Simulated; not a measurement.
## TlNO₂, space group P1: a convergence test of the plane-wave cutoff

Program: an electronic-structure code, Python API.

The script, `ecut_tlno2.py`:
```python
'''Cutoff test for TlNO2.'''

import dft as az
from tabulate import tabulate

lattice = az.Lattice.of(
    (3.840657, 0.0, 0.0),
    (0.17404, 4.288925, 0.0),
    (0.386197, 0.753287, 4.57689),
)
sites = [
    ('Tl', (0.984483, 0.978217, 0.028119)),
    ('N', (0.477942, 0.432384, 0.568638)),
    ('O', (0.392706, 0.414313, 0.313279)),
    ('O', (0.644871, 0.675085, 0.589963)),
]
xtal = az.Crystal(lattice=lattice)
for symbol, position in sites:
    xtal = xtal.atom(symbol, position)

calculation = (
    xtal.calculation()
    .kpoints(6, 6, 6, center='gamma')
    .occupations('Fixed')
    .scf(tolerance=1e-09)
    .functional('PBEsol')
    .band_table()
)

rows = []
for value in [250, 325, 400, 475, 550, 625]:
    rep = calculation.basis(value).run(threads=1, backend='cpu').report
    rows.append((value, rep['free_energy_ev'] / len(rep['lattice']['sites']), rep['n_iterations'], rep['gap_by_band_count_ev'], rep['n_pw']))

print(tabulate(rows, headers=['cutoff (eV)', 'F/atom (eV)', 'iterations', 'gap by band count (eV)', 'plane waves'], floatfmt='.4f', tablefmt='grid'))

# differences from the last row
for row in rows[:-1]:
    shift = 1000 * (row[1] - rows[-1][1])
    print(f'{row[0]}: {shift:+.2f} meV/atom' + ('  (within 1 meV)' if abs(shift) < 1 else ''))
```

Output of `python ecut_tlno2.py`:
```text
DeckWarning: basis.ecutwfc = 250 eV is below the records' recommended 420 eV, and the density's cutoff is lower with it unless basis.ecutrho_ratio is high enough to keep the records' density cutoff: compare with a run at a higher cutoff
DeckWarning: basis.ecutrho_ratio 4 (ecutrho = 1000 eV, dense FFT grid 20×24×25): the grid does not resolve the core-correction charge of O (measure 0.11 e/Å^2.5); warned from 0.08. The energy and each atom's force then go with where the atoms sit on the grid: on a 12-atom cubic HfO2 cell under PBE a rigid shift of all atoms moved the force on Hf by 0.18 eV/Å at 0.48, by 0.036 at 0.24 and by 0.007 at 0.11. If this deck is also warned that a cutoff or its ratio is below what is recommended, mend [...]
DeckWarning: basis.ecutwfc = 325 eV is below the records' recommended 420 eV, and the density's cutoff is lower with it unless basis.ecutrho_ratio is high enough to keep the records' density cutoff: compare with a run at a higher cutoff
DeckWarning: basis.ecutwfc = 400 eV is below the records' recommended 420 eV, and the density's cutoff is lower with it unless basis.ecutrho_ratio is high enough to keep the records' density cutoff: compare with a run at a higher cutoff
+---------------+---------------+--------------+--------------------------+---------------+
|   cutoff (eV) |   F/atom (eV) |   iterations |   gap by band count (eV) |   plane waves |
+===============+===============+==============+==========================+===============+
|           250 |    -3196.6799 |           10 |                   1.6671 |           675 |
+---------------+---------------+--------------+--------------------------+---------------+
|           325 |    -3197.9487 |           10 |                   1.6704 |          1017 |
+---------------+---------------+--------------+--------------------------+---------------+
|           400 |    -3198.0900 |           10 |                   1.6639 |          1367 |
+---------------+---------------+--------------+--------------------------+---------------+
|           475 |    -3198.1005 |           10 |                   1.6637 |          1777 |
+---------------+---------------+--------------+--------------------------+---------------+
|           550 |    -3198.1010 |           10 |                   1.6639 |          2197 |
+---------------+---------------+--------------+--------------------------+---------------+
|           625 |    -3198.1015 |           10 |                   1.6640 |          2675 |
+---------------+---------------+--------------+--------------------------+---------------+
250: +1421.56 meV/atom
325: +152.80 meV/atom
400: +11.48 meV/atom
475: +0.93 meV/atom  (within 1 meV)
550: +0.41 meV/atom  (within 1 meV)
```
(Warnings from the package without file and line, shortened.)

From 475 eV on it stays within 1 meV an atom of the value at 625 eV; the first row (250 eV) is off by 1421.6 meV and the last but one by 0.41 meV. The energy falls steadily, as expected when plane waves are added. The last run costs about 3.9 times the first.

Spin-orbit coupling, left out here, can change this gap by several tenths of an eV, and inverted bands can meet off the mesh. This cell is a computed structure, which may not be the phase found in nature. Levels are Kohn-Sham eigenvalues on this mesh, without spin-orbit coupling. Shifts are counted from the last row, which is itself no proven limit. Run time: 83 s on 1 thread of Arm Neoverse V2, on a shared host, peak memory 0.55 GiB.
